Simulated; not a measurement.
CuO under changes of volume

One of the cells (10.029 Å³/atom); the others are scaled copies at fixed shape and fractional positions:

```
CELL_PARAMETERS angstrom
0.18960 -2.17229 -2.04314
-2.01972 0.10630 -1.95984
2.38320 2.28584 -4.38944
ATOMIC_POSITIONS crystal
Cu 0.45623 0.53069 0.48541
Cu 0.97428 0.98587 0.02436
O 0.80166 0.74472 0.73928
O 0.26782 0.23873 0.25095
```

The cell comes from a database or a generator and needn't be the stable form of this composition.

- Program: an electronic-structure code
- Functional: BLYP
- Potentials or basis: built-in PAW
- Cutoff: 420 eV (not typed: the program's choice for these potentials)
- k mesh: 10 × 10 × 5
- Occupations: fermi-dirac, width 0.05 eV
- Spin: no spin polarisation

| volume (Å³/atom) | energy over the lowest point (meV/atom) | pressure (GPa) | largest force (eV/Å) |
| --- | --- | --- | --- |
| 9.427 | ? | ? | ? |
| 9.628 | 19.10 | 10.7 | 1.997 |
| 9.828 | 8.28 | 6.8 | 1.868 |
| 10.029 | 2.11 | 3.3 | 1.748 |
| 10.229 | 0.00 | 0.2 | 1.636 |
| 10.430 | 1.60 | -2.6 | 1.533 |
| 10.631 | 6.50 | -5.0 | 1.436 |

Question: What does the run at 9.427 Å³/atom give?

Answer: Energy over the lowest point 35.06 meV/atom; pressure 15.0 GPa; largest force 2.136 eV/Å.

Worked out: A Birch-Murnaghan fit of order 3 (a polynomial in V^(-2/3)) to the other rows has its minimum at 10.24 Å³/atom with B0 = V·E''(V) = 149 GPa and B' = 4.8 at fixed shape and positions, which overstates the stiffness. It gives 35.14 meV/atom at 9.427 Å³/atom, against the run's 35.06, and -dE/dV = 15.0 GPa, against 15.0.

Energies are extrapolated to zero smearing.

Caveats: the run has no spin polarisation; the PAW data sets come from PBE, with cores solved anew for the run's functional, which leaves a small shift of forces and pressure; forces of over 1 eV/Å show positions far from the minimum, so gaps and moduli don't describe the material at rest.

Cost: 7 timed runs behind this (BLYP single point; inputs of 4 atoms) took 13 to 19 s of wall time each (median 14 s), on 2 threads of Arm Neoverse V1. Launch command: `dft run input.yaml --threads 2 --pin off --max-ram 5632MiB --backend cpu --events-out ev --progress --plain --runs-dir out`. The hosts were shared, and the program was a development build.
